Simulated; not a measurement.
# One structure, 3 elements: ScCu2, ScAg2, ScAu2

Plane-wave DFT with scalar-relativistic PAW potentials, cutoff 420 eV, Γ-centred meshes chosen by cell and gap, Gaussian smearing with energies taken to zero width. Every cell was relaxed (cell and atoms) in a run of its own, within the symmetry of its start. Functional: PBEsol.

All members share space group I4/mmm and the same sites; only the element on one set of sites changes (Cu, Ag, Au). Members needn't be the stable form of their composition. Energies over the elements, where given, are against the elements' standard states in the same functional (H₂, N₂, O₂ and halogens uncorrected, Hg as a solid). The first member:

Space group I4/mmm (No. 139). a = 3.250 Å, b = 3.250 Å, c = 8.246 Å, α = 90.00°, β = 90.00°, γ = 90.00°
```tsv
atom	site	symmetry	x	y	z
Sc	2a	4/mmm	0.0000	0.0000	0.0000
Cu	4e	4mm	0.5000	0.5000	0.1741
```

Question: How do size, gap and binding change down the group?

Answer:
```csv
compound,V (Å³/atom),a (Å),c (Å),energy over elements (eV/atom)
ScCu2,14.52,3.250,8.246,-0.255
ScAg2,18.01,3.504,8.805,-0.339
ScAu2,17.84,3.511,8.682,-0.853
```

Over the series the volume has no steady trend down the group (least for Cu); all are metallic on the mesh; binding against the elements strengthens. Au is no larger than Ag here (17.84 against 18.01 Å³/atom), as one expects from the lanthanide contraction and relativistic shrinking of 6s.

Spin-orbit coupling is left out, which matters for the bands of heavy elements.

Run times: 7 timed runs behind this took 0.79 s to 2.8 min of wall time each (median 11 s), on 1 to 4 threads (processor not recorded). The program was a development build.
